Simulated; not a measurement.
## Al₂S₃O₁₂: what a change does to the field gradients

Base: a COD entry, ions relaxed with PBE at fixed cell.

```
Al S O
1.0
     4.01600    2.31864    7.12000
    -4.01600    2.31864    7.12000
     0.00000   -4.63728    7.12000
Al S O
4 6 24
Direct
  0.14273 0.14273 0.14273
  0.85727 0.85727 0.85727
  0.35183 0.35183 0.35183
  0.64817 0.64817 0.64817
  0.54031 0.24861 0.96282
  0.96282 0.54031 0.24861
  0.24861 0.96282 0.54031
  0.45969 0.75139 0.03718
  0.03718 0.45969 0.75139
  0.75139 0.03718 0.45969
  0.38233 0.19946 0.99162
  0.99162 0.38233 0.19946
  0.19946 0.99162 0.38233
  0.61767 0.80054 0.00838
  0.00838 0.61767 0.80054
  0.80054 0.00838 0.61767
  0.74265 0.11003 0.88051
  0.88051 0.74265 0.11003
  0.11003 0.88051 0.74265
  0.25735 0.88997 0.11949
  0.11949 0.25735 0.88997
  0.88997 0.11949 0.25735
  0.51637 0.45885 0.81710
  0.81710 0.51637 0.45885
  0.45885 0.81710 0.51637
  0.48363 0.54115 0.18290
  0.18290 0.48363 0.54115
  0.54115 0.18290 0.48363
  0.52243 0.22401 0.15867
  0.15867 0.52243 0.22401
  0.22401 0.15867 0.52243
  0.47757 0.77599 0.84133
  0.84133 0.47757 0.77599
  0.77599 0.84133 0.47757
```

Atom numbers follow the list; atoms alike are taken as one site, whose name carries the number of the first.

Method: Kohn–Sham DFT, PBE, plane waves and PAW, scalar-relativistic, 420 eV cutoff, Γ-centred 3×3×3 k-points, Fermi–Dirac smearing 0.02 eV. The variant's k-mesh is 4×3×3.

Question: Variant: xy engineering shear strain of -4 %, ions at fixed fractional positions. What happens to the gradients (10²¹ V/m²)?

Answer: 

| site | atoms | V_zz base | η base | V_zz variant | η variant |
| --- | --- | --- | --- | --- | --- |
| Al1 | 1, 2 | -0.16 | 0.00 | -0.64 | 0.42 |
| Al3 | 3, 4 | 0.090 | 0.00 | -0.70 | 0.69 |
| S5 | 5, 8 | 1.49 | 0.53 | -1.57 | 0.83 |
| S6 | 6, 9 | 1.49 | 0.53 | 1.48 | 0.14 |
| S7 | 7, 10 | 1.49 | 0.53 | 1.77 | 0.32 |
| O11 | 11, 14 | 15.16 | 0.09 | 14.96 | 0.10 |
| O17 | 17, 20 | 14.68 | 0.24 | 14.10 | 0.25 |
| O18 | 18, 21 | 14.68 | 0.24 | 15.71 | 0.23 |
| O19 | 19, 22 | 14.68 | 0.24 | 14.27 | 0.25 |
| O23 | 23, 26 | 15.05 | 0.12 | 16.04 | 0.10 |
| O24 | 24, 27 | 15.05 | 0.12 | 14.34 | 0.15 |
| O25 | 25, 28 | 15.05 | 0.12 | 14.81 | 0.13 |
| O29 | 29, 32 | 14.79 | 0.11 | 14.76 | 0.11 |
| O30 | 30, 33 | 14.79 | 0.11 | 14.36 | 0.11 |

The largest change of V_zz along a kept axis is on O18, from 14.68 to 15.71. In per cent, |V_zz| changes by -1 to +18 on S, -5 to +7 on O (all sites that start above 0.5, bar those whose gradient vanishes or changes sign or whose main axis turns by over 40°). Where |V_zz| stays above 0.1 and the axes keep their order, η moves most on S6, from 0.53 to 0.14. On S5, Al1, Al3 the largest principal value lies along another axis in the second run, so the two V_zz can't be compared directly. The table leaves out 3 of the 17 sites, with |V_zz| up to 15.33; their tensors move by 0.91 at most along any direction. The statements above cover all sites. The number of symmetry-distinct sites goes from 7 to 17.

For the variant: The atoms aren't relaxed in the changed cell (largest force 1.7 eV/Å).

Time and hardware: of two timed runs behind this (inputs of 34 atoms), the shorter took 2.1 min of wall time and the longer 2.7 min, on one thread of Arm Neoverse V1. Launch command: `dft run input.yaml --threads 1 --pin off --max-ram 3072MiB --backend cpu --events-out ev --progress --plain --runs-dir out`. The hosts were shared, and the program was a development build.
